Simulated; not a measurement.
# TiNi (P4/mmm): further runs

The runs below take TiNi through single point, equation of state, with LDA.

Everything below comes from runs of the program. Logs are shortened: lines on timing, memory, paths and dates and some standing lists are left out, and cuts for length are marked.

## Step 1: The crystal as given

It takes space group P4/mmm (No. 123, tetragonal). The conventional cell has a = 2.736 Å, b = 2.736 Å, c = 3.581 Å, α = 90.00°, β = 90.00°, γ = 90.00°. Ni (site symmetry 4/mmm) is surrounded by 8 Ti at 2.64 Å and 4 Ni at 2.74 Å. Around Ti (site symmetry 4/mmm) lie 8 Ni at 2.64 Å and 4 Ti at 2.74 Å.

The cell comes from a database or a generator and needn't be the stable form of this composition.

## Step 2: Single point, LDA, collinear spin, ferromagnetic start, 12.60 Å³/atom (volume scaled by 0.94)

Contents of input.yaml:

```yaml
crystal:
  lattice:
    - [2.679954615, 0.0, 0.0]
    - [0.0, 2.679954615, 0.0]
    - [0.0, 0.0, 3.5082994856]
  atoms:
    - { symbol: Ni, position: [0.0, 0.0, 0.0], spin: 1.0 }
    - { symbol: Ti, position: [0.5, 0.5, 0.5], spin: 1.0 }
hamiltonian:
  xc: lda
  pseudopotentials: { kind: paw }
magnetization:
  spin_polarized: true
kpoints:
  mp_grid: { grid: [10, 10, 8] }
scf:
  occupations: { method: fermi_dirac, width: 0.05 }
output:
  forces: true
  stress: true
  eigenvalues: true
```

Potentials or basis: built-in PAW.

Launch:

```
$ dft run input.yaml --threads 2 --pin off --max-ram 5632MiB --backend cpu --events-out ev --progress --plain --runs-dir out
```

What it wrote:

```text
Warning: RAYON_NUM_THREADS=2 ignored (pool sized by the plan → 2); use --threads N
Engine: dft, aarch64-unknown-linux-gnu
Pseudopotentials: kind: paw
Pseudopotential: Ni, paw, valence charge 18, recommended cutoff 420 eV (normal), Ni.paw
Pseudopotential: Ti, paw, valence charge 12, recommended cutoff 420 eV (normal), Ti.paw
Functional definition: SPW92
  exchange = slater_x
  correlation = pw_c
Crystal: 2 atoms, lattice volume = 25.197 Å³
Basis set: ecut = 420 eV, 511 PW (Γ)
Bands: 20, of which v1, the nominal top of the filled ones, is band 15 counted from 1 (14 counted from 0)
Symmetry: 16 space group operations
Space group: P4/mmm (ITA 123), of the structure as read, at distance tolerance 2.9e-5 Å
Magnetic group: BNS 123.339 (UNI 999), of the structure as read, at distance tolerance 2.9e-5 Å
k-points: 105 of 800
Non-local potential: Ni, projectors of the file, l = 0: 3, l = 1: 2, l = 2: 3, l = 3: 1
Non-local potential: Ti, projectors of the file, l = 0: 3, l = 1: 2, l = 2: 3, l = 3: 1
PAW form: soft (Blöchl's): semilocal exchange-correlation on the pseudo side does not see the compensation charge
PAW frozen core: Ni, regenerated for the run's functional, and the local potential with it (the file was generated under x = pbe(κ = 0.804, μ = 0.2195149727645171), c = pbe(β = 0.06672455060314922))
PAW frozen core: Ti, regenerated for the run's functional, and the local potential with it (the file was generated under x = pbe(κ = 0.804, μ = 0.2195149727645171), c = pbe(β = 0.06672455060314922))
PAW one-centre angular grid: Ni, 590 points (default); XC on 64 Gauss nodes
PAW one-centre angular grid: Ti, 590 points (default); XC on 64 Gauss nodes
Initial density: superposition of atomic densities (chi_scale 0.1, normalization cell)
Starting moments: Σ|m| = 2 μB on 2 of 2 sites
Initial wavefunctions: pseudopotential atomic-orbital guess
Functional: x = slater, c = lda
SCF iter   1: F=—  HF=-8224.406327 eV  |F-HF|=—  |Δ(HF+E_count)|=         —  Δρ=1.32e-1 (↑1.32e-1 ↓5.12e-2)  dr2=1.77e0  dr2_m=1.73e0  M=0.253 μB ∫|m|=0.270 μB  β_m=0.30  ethr=3.10e-3  ⟨swp⟩=3.5  Hψ=15743  notcnv=0
Mixer restart at iter 1: flushing history
preconditioner: auto → none  [metal: Δε(μ)=0.007 eV  Ē_g=5.598 eV  σ=0.050 eV  W_gap=0.04  n_scr=6 (ndim 8)  ℏωp=27.7 eV  f_vac=0.000  D(μ)=2.04/eV (n_scr^D=28)  sad-step TF]
SCF iter   2: F=—  HF=-8223.593126 eV  |F-HF|=—  |Δ(HF+E_count)|=   8.13e-1  Δρ=7.40e-2 (↑7.09e-2 ↓7.40e-2)  dr2=7.85e-1  dr2_m=1.06e0  M=0.165 μB ∫|m|=0.181 μB  β_m=0.50  ethr=3.10e-3  ⟨swp⟩=2.1  Hψ=7934  notcnv=0  defer=7
SCF iter   3: F=—  HF=-8224.144586 eV  |F-HF|=—  |Δ(HF+E_count)|=   5.51e-1  Δρ=6.07e-2 (↑6.07e-2 ↓3.00e-2)  dr2=8.82e-1  dr2_m=3.07e-1  M=0.145 μB ∫|m|=0.160 μB  β_m=0.52  ethr=2.62e-3  ⟨swp⟩=3.5  Hψ=8717  notcnv=0  defer=7
SCF iter   4: F=—  HF=-8224.340943 eV  |F-HF|=—  |Δ(HF+E_count)|=   1.96e-1  Δρ=1.65e-2 (↑1.34e-2 ↓1.65e-2)  dr2=6.53e-2  dr2_m=4.05e-2  M=0.055 μB ∫|m|=0.063 μB  β_m=0.53  ethr=2.62e-3  ⟨swp⟩=2.1  Hψ=6838  notcnv=0  defer=9
SCF iter   5: F=—  HF=-8224.426259 eV  |F-HF|=—  |Δ(HF+E_count)|=   8.53e-2  Δρ=8.46e-3 (↑5.36e-3 ↓8.46e-3)  dr2=3.11e-2  dr2_m=8.20e-4  M=0.022 μB ∫|m|=0.027 μB  β_m=0.75  ethr=2.18e-4  ⟨swp⟩=2.3  Hψ=6820  notcnv=0  defer=9
SCF iter   6: F=—  HF=-8224.435700 eV  |F-HF|=—  |Δ(HF+E_count)|=   9.44e-3  Δρ=2.23e-3 (↑9.53e-4 ↓2.23e-3)  dr2=1.82e-3  dr2_m=3.23e-4  M=0.009 μB ∫|m|=0.010 μB  β_m=0.71  ethr=1.04e-4  ⟨swp⟩=2.1  Hψ=6718  notcnv=0  defer=9
SCF iter   7: F=—  HF=-8224.435865 eV  |F-HF|=—  |Δ(HF+E_count)|=   1.65e-4  Δρ=9.46e-4 (↑9.46e-4 ↓3.28e-4)  dr2=2.12e-4  dr2_m=3.18e-5  M=0.003 μB ∫|m|=0.004 μB  β_m=0.82  ethr=6.07e-6  ⟨swp⟩=1.9  Hψ=6211  notcnv=0  defer=9
SCF iter   8: F=—  HF=-8224.435902 eV  |F-HF|=—  |Δ(HF+E_count)|=   3.68e-5  Δρ=2.09e-4 (↑2.09e-4 ↓1.41e-4)  dr2=1.44e-5  dr2_m=1.60e-6  M=0.001 μB ∫|m|=0.002 μB  β_m=0.85  ethr=7.07e-7  ⟨swp⟩=2.2  Hψ=5866  notcnv=0  defer=9
SCF iter   9: F=—  HF=-8224.435907 eV  |F-HF|=—  |Δ(HF+E_count)|=   4.94e-6  Δρ=5.09e-5 (↑5.09e-5 ↓2.61e-5)  dr2=5.43e-7  dr2_m=2.73e-7  M=0.001 μB ∫|m|=0.001 μB  β_m=0.92  ethr=4.79e-8  ⟨swp⟩=2.0  Hψ=5567  notcnv=0  defer=9
SCF iter  10: F=—  HF=-8224.435907 eV  |F-HF|=—  |Δ(HF+E_count)|=   9.23e-8  Δρ=2.43e-5 (↑1.79e-5 ↓2.43e-5)  dr2=2.78e-7  dr2_m=3.03e-8  M=0.000 μB ∫|m|=0.000 μB  β_m=0.95  ethr=1.81e-9  ⟨swp⟩=2.0  Hψ=6279  notcnv=0  defer=9
SCF iter  11: F=—  HF=-8224.435907 eV  |F-HF|=—  |Δ(HF+E_count)|=   5.55e-8  Δρ=1.81e-5 (↑1.40e-5 ↓1.81e-5)  dr2=2.04e-7  dr2_m=1.13e-9  M=0.000 μB ∫|m|=0.000 μB  β_m=0.81  ethr=9.28e-10  ⟨swp⟩=1.1  Hψ=4286  notcnv=0  defer=9
SCF iter  12: F=—  HF=-8224.435907 eV  |F-HF|=—  |Δ(HF+E_count)|=   1.81e-8  Δρ=4.80e-6 (↑2.82e-6 ↓4.80e-6)  dr2=1.19e-8  dr2_m=2.57e-10  M=0.000 μB ∫|m|=0.000 μB  β_m=0.88  ethr=6.82e-10  ⟨swp⟩=2.1  Hψ=5234  notcnv=0  defer=9
SCF iter  13: F=—  HF=-8224.435907 eV  |F-HF|=—  |Δ(HF+E_count)|=  9.06e-10  Δρ=8.77e-7 (↑8.77e-7 ↓7.67e-7)  dr2=4.04e-10  dr2_m=2.24e-11  M=0.000 μB ∫|m|=0.000 μB  β_m=0.72  ethr=3.98e-11  ⟨swp⟩=2.0  Hψ=5580  notcnv=0  defer=9
SCF iter  14: F=-8224.435907 eV  HF=-8224.435907 eV  |F-HF|=1.36e-10  |Δ(HF+E_count)|=  2.55e-11  Δρ=4.99e-7 (↑3.87e-7 ↓4.99e-7)  dr2=1.52e-10  dr2_m=2.10e-12  M=0.000 μB ∫|m|=0.000 μB  ethr=1.35e-12  ⟨swp⟩=1.4  Hψ=12345  notcnv=0
SCF 1 converged in 14 iterations: F = -8224.435907 eV  dr2 = 1.52e-10
WARN: the starting moments were not kept: the SCF closed with an absolute magnetisation of 4.7e-6 μB, where they sum to 2 μB in size (2 sites). That is at most 0.1 of that sum. Measured as dr2_m measures the in/out step, that magnetisation stands 8.9e-12 eV from none, at or under the dr2_threshold of 1.0e-7 eV: it is no larger than a step whose dr2_m would equal this threshold. The system may hold no moment; this SCF shows only that its start led to no more than that. To try another start: raise the starting moments (crystal.atoms[].spin, magnetization.per_species, magnetization.initial_magnetization, or on a non-collinear deck that types none of these the spinor_matrix: blocks that start its atoms; where the total moment is fixed, keep their sum and leave initial_magnetization as it is; typed ones take the place of any that the run laid by itself, positive ones on a crystal's lanthanoids without a Hubbard term where scf.initial_density.shell_occupations: [] is typed) or, if the notice of its spin-set hold's release reads "site moments contracting" or "site moments show no strong build", lengthen the hold (scf.mixing.spin_hold: { on: { confirm: 4 } }). Each may lead to a state that holds a moment. A second SCF, from the converged charge density, with the starting moments and any scf.initial_density.shell_occupations laid on it anew, would have followed, and was not run: the deck does not ask for one (magnetization.retry_lost_moments is false, the default). To let it run, set magnetization.retry_lost_moments: true and run the deck again, where that key's refused combinations let it; where memory then withholds it, that run's warning says so.
SCF converged after 14 iterations
Magnetization: 0.0000 μB (15.0000 up, 15.0000 down)
Absolute magnetization: 0.0000 μB (∫|ρ↑−ρ↓|, with the PAW one-centre terms)
Spin contamination: 0.0000 ħ² per cell (⟨S²⟩ above its minimum at these occupations)
Per-site moments (μB) at R_I (Å): [(-4.79477717396491e-8, 1.0651864817479861), (3.384176209638668e-6, 1.0651864817479861)]
Free energy (F): -8224.435907 eV
Harris-Foulkes:  -8224.435907 eV  (|F-HF|=1.36e-10)
Internal energy: -8224.416051 eV  (E = F + TS)
E sigma→0 (E₀):  -8224.425979 eV
Entropy (-TS):   -0.019855 eV (-9.928 meV/atom)
Fermi energy:    17.003594 eV
--- Per-component energies (eV) ---
  E_band       = -418.300740
  E_kinetic    = 560.196344
  E_local      = -4470.702428  (includes V_loc(G=0)·N_el)
  E_nonlocal   = 647.744602
  E_hartree    = 1886.687653
  E_xc         = -183.346866
  E_vxc        = -233.891716  (∫ρ·V_xc dr)
  E_paw        = -2560.795839  (= ΣΔE_a)
  E_vpaw       = -695.024170  (= ΣTr[D̂ρ^β])
  E_aug_tail   = 0.000492  (compensation charges beyond the density's cutoff)
  E_ewald      = -4104.960080
  E_core_change = 0.760071  (= ΣΔE_core)
  E_smearing   = -0.019855  (= −TS)
  E_closure    = -0.000000  (closes the sum)
  Σ components = -8224.435907   (vs F -8224.435907, Δ=0.00e0)
--- Forces (eV/Å), atoms counted from 1 ---
  atom   1  Ni    -0.00000000     0.00000000     0.00000000
  atom   2  Ti     0.00000000     0.00000000     0.00000000
  max |Σ_I F_I| component: 1.84e-29 eV/Å
--- Stress (GPa, compression-positive) ---
       -1.742992       0.000000       0.000000
        0.000000      -1.742992       0.000000
        0.000000       0.000000      -2.964457
  P = ⅓ Tr σ = -2.1501 GPa (-21.501 kbar)
--- Band table (eV; the first three rows and the last of 210) ---
  k-point 0 ↑: bands = ["-85.6468", "-46.5111", "-46.4181", "-46.4181", "-39.1109", "-15.6707", "-15.2732", "-15.2732", "9.1921", "12.8127", "13.3255", "15.0396", "15.0396", "15.7606", "16.6882", "17.7355", "20.1883", "20.1883", "20.6465", "21.1577"]
  k-point 1 ↑: bands = ["-85.6468", "-46.5117", "-46.4181", "-46.4181", "-39.1096", "-15.6833", "-15.2731", "-15.2731", "9.4173", "12.8801", "13.3980", "15.0737", "15.0737", "15.7703", "16.5852", "17.5132", "20.0123", "20.0123", "20.5958", "20.6308"]
  k-point 2 ↑: bands = ["-85.6467", "-46.5130", "-46.4180", "-46.4180", "-39.1065", "-15.7135", "-15.2728", "-15.2728", "10.0613", "13.0166", "13.5943", "15.1625", "15.1625", "15.7940", "16.3157", "16.7780", "19.6101", "19.6101", "19.6589", "20.5926"]
  k-point 104 ↓: bands = ["-85.6383", "-46.5028", "-46.4655", "-46.4655", "-38.8905", "-15.9328", "-15.9328", "-15.5514", "13.8116", "14.2741", "14.3364", "14.3364", "15.4227", "15.4227", "15.4767", "16.2648", "19.9528", "21.7026", "24.4729", "26.0655"]
```

Run time: 4.2 s. Hardware: 2 threads of Arm Neoverse V2, shared host; peak memory 0.4 GiB.

Results:

```
Free energy            : -8224.4359 eV
Pressure               : -2.2 GPa
Band gap on the k mesh : none (metal or under the smearing width)
Net moment             : 0.00 μB per cell
Absolute moment        : 0.00 μB per cell
```

Caveat: the PAW data sets come from PBE, with cores solved anew for the run's functional, which leaves a small shift of forces and pressure; the starting moments weren't kept.

## Step 3: Single point, LDA, collinear spin, ferromagnetic start, 12.87 Å³/atom (volume scaled by 0.96)

input.yaml: that of step 2 with these lines changed.

```diff
@@ -2,5 +2,5 @@
   lattice:
-    - [2.679954615, 0.0, 0.0]
-    - [0.0, 2.679954615, 0.0]
-    - [0.0, 0.0, 3.5082994856]
+    - [2.6988281566, 0.0, 0.0]
+    - [0.0, 2.6988281566, 0.0]
+    - [0.0, 0.0, 3.5330066341]
   atoms:
@@ -21 +21,5 @@
   eigenvalues: true
+  write_density: true
+  write_potential: true
+  elf: true
+  volumetric_format: npy
```

Potentials or basis: built-in PAW.

Launch:

```
$ dft run input.yaml --threads 2 --pin off --max-ram 5632MiB --backend cpu --events-out ev --progress --plain --runs-dir out
```

Wall time 4.9 s (2 threads of Arm Neoverse V2, shared host); peak memory 0.4 GiB.

The run converged. Its results:

```yaml
Free_energy: -8224.4226 eV
Pressure: -5.7 GPa
Band_gap_on_the_k_mesh: none (metal or under the smearing width)
Net_moment: 0.00 μB per cell
Absolute_moment: 0.00 μB per cell
```

Caveat: the PAW data sets come from PBE, with cores solved anew for the run's functional, which leaves a small shift of forces and pressure; the starting moments weren't kept.

## Step 4: Single point, LDA, collinear spin, ferromagnetic start, 13.13 Å³/atom (volume scaled by 0.98)

input.yaml: that of step 3 with these lines changed.

```diff
@@ -2,5 +2,5 @@
   lattice:
-    - [2.6988281566, 0.0, 0.0]
-    - [0.0, 2.6988281566, 0.0]
-    - [0.0, 0.0, 3.5330066341]
+    - [2.7174413528, 0.0, 0.0]
+    - [0.0, 2.7174413528, 0.0]
+    - [0.0, 0.0, 3.557372967]
   atoms:
@@ -21,5 +21 @@
   eigenvalues: true
-  write_density: true
-  write_potential: true
-  elf: true
-  volumetric_format: npy
```

Launch:

```
$ dft run input.yaml --threads 2 --pin off --max-ram 5632MiB --backend cpu --events-out ev --progress --plain --runs-dir out
```

Run time: 4.1 s. Hardware: 2 threads of Arm Neoverse V2, shared host; peak memory 0.4 GiB.

The run converged. Its results:

```
Free energy            : -8224.3979 eV
Pressure               : -9.0 GPa
Band gap on the k mesh : none (metal or under the smearing width)
Net moment             : 0.00 μB per cell
Absolute moment        : 0.00 μB per cell
```

Caveat: the PAW data sets come from PBE, with cores solved anew for the run's functional, which leaves a small shift of forces and pressure; the starting moments weren't kept.

## Step 5: Single point, LDA, collinear spin, ferromagnetic start, 13.40 Å³/atom

input.yaml: that of step 4 with these lines changed.

```diff
@@ -2,5 +2,5 @@
   lattice:
-    - [2.7174413528, 0.0, 0.0]
-    - [0.0, 2.7174413528, 0.0]
-    - [0.0, 0.0, 3.557372967]
+    - [2.735803, 0.0, 0.0]
+    - [0.0, 2.735803, 0.0]
+    - [0.0, 0.0, 3.58141]
   atoms:
@@ -21 +21,5 @@
   eigenvalues: true
+  write_density: true
+  write_potential: true
+  elf: true
+  volumetric_format: npy
```

Launch:

```
$ dft run input.yaml --threads 2 --pin off --max-ram 5632MiB --backend cpu --events-out ev --progress --plain --runs-dir out
```

Run time: 4.9 s. Hardware: 2 threads of Arm Neoverse V2, shared host; peak memory 0.41 GiB.

It converged, with:

* Free energy: -8224.3630 eV
* Pressure: -11.8 GPa
* Band gap on the k mesh: none (metal or under the smearing width)
* Net moment: 0.00 μB per cell
* Absolute moment: 0.00 μB per cell

Caveat: the PAW data sets come from PBE, with cores solved anew for the run's functional, which leaves a small shift of forces and pressure; the starting moments weren't kept.

## Step 6: Single point, LDA, collinear spin, ferromagnetic start, 13.67 Å³/atom (volume scaled by 1.02)

input.yaml: that of step 5 with these lines changed.

```diff
@@ -2,5 +2,5 @@
   lattice:
-    - [2.735803, 0.0, 0.0]
-    - [0.0, 2.735803, 0.0]
-    - [0.0, 0.0, 3.58141]
+    - [2.7539214287, 0.0, 0.0]
+    - [0.0, 2.7539214287, 0.0]
+    - [0.0, 0.0, 3.6051286382]
   atoms:
@@ -21,5 +21 @@
   eigenvalues: true
-  write_density: true
-  write_potential: true
-  elf: true
-  volumetric_format: npy
```

Potentials or basis: built-in PAW.

Launch:

```
$ dft run input.yaml --threads 2 --pin off --max-ram 5632MiB --backend cpu --events-out ev --progress --plain --runs-dir out
```

Wall time 4.4 s (2 threads of Arm Neoverse V2, shared host); peak memory 0.4 GiB.

Results (log left out):

```
Free energy            : -8224.3190 eV
Pressure               : -14.4 GPa
Band gap on the k mesh : none (metal or under the smearing width)
Net moment             : 0.00 μB per cell
Absolute moment        : 0.00 μB per cell
```

Caveat: the PAW data sets come from PBE, with cores solved anew for the run's functional, which leaves a small shift of forces and pressure; the starting moments weren't kept.

## Step 7: Single point, LDA, collinear spin, ferromagnetic start, 13.94 Å³/atom (volume scaled by 1.04)

input.yaml: that of step 6 with these lines changed.

```diff
@@ -2,5 +2,5 @@
   lattice:
-    - [2.7539214287, 0.0, 0.0]
-    - [0.0, 2.7539214287, 0.0]
-    - [0.0, 0.0, 3.6051286382]
+    - [2.7718045364, 0.0, 0.0]
+    - [0.0, 2.7718045364, 0.0]
+    - [0.0, 0.0, 3.6285392204]
   atoms:
```

Launch:

```
$ dft run input.yaml --threads 2 --pin off --max-ram 5632MiB --backend cpu --events-out ev --progress --plain --runs-dir out
```

Wall time 4.4 s (2 threads of Arm Neoverse V2, shared host); peak memory 0.4 GiB.

It converged, with:

* Free energy: -8224.2669 eV
* Pressure: -16.7 GPa
* Band gap on the k mesh: none (metal or under the smearing width)
* Net moment: 0.00 μB per cell
* Absolute moment: 0.00 μB per cell

Caveat: the PAW data sets come from PBE, with cores solved anew for the run's functional, which leaves a small shift of forces and pressure; the starting moments weren't kept.

## Step 8: Single point, LDA, collinear spin, ferromagnetic start, 14.21 Å³/atom (volume scaled by 1.06)

input.yaml: that of step 7 with these lines changed.

```diff
@@ -2,5 +2,5 @@
   lattice:
-    - [2.7718045364, 0.0, 0.0]
-    - [0.0, 2.7718045364, 0.0]
-    - [0.0, 0.0, 3.6285392204]
+    - [2.7894598184, 0.0, 0.0]
+    - [0.0, 2.7894598184, 0.0]
+    - [0.0, 0.0, 3.6516515584]
   atoms:
```

Launch:

```
$ dft run input.yaml --threads 2 --pin off --max-ram 5632MiB --backend cpu --events-out ev --progress --plain --runs-dir out
```

Run time: 4.4 s. Hardware: 2 threads of Arm Neoverse V2, shared host; peak memory 0.41 GiB.

It converged, with:

```
Free energy            : -8224.2076 eV
Pressure               : -18.7 GPa
Band gap on the k mesh : none (metal or under the smearing width)
Net moment             : 0.00 μB per cell
Absolute moment        : 0.00 μB per cell
```

Caveat: the PAW data sets come from PBE, with cores solved anew for the run's functional, which leaves a small shift of forces and pressure; the starting moments weren't kept.

## Step 9: Equation of state, LDA, collinear spin, ferromagnetic start

Potentials or basis: built-in PAW.

No new run: the results of the series are fitted here.

Results:

- Equilibrium volume: 12.45 Å³/atom (rough: see the caveat)
- Bulk modulus at fixed shape and positions: 188 GPa (rough)

Energy against volume, from the lowest point:
```csv
volume (Å³/atom),energy (meV/atom)
12.599,0.00
12.867,6.66
13.135,19.02
13.403,36.47
13.671,58.46
13.939,84.51
14.207,114.18
```

Caveat: the minimum lies near or beyond the end of the volumes run; the cell was scaled at fixed shape and fractional positions, which overstates the stiffness of a crystal with free parameters, most of all of layers and chains.
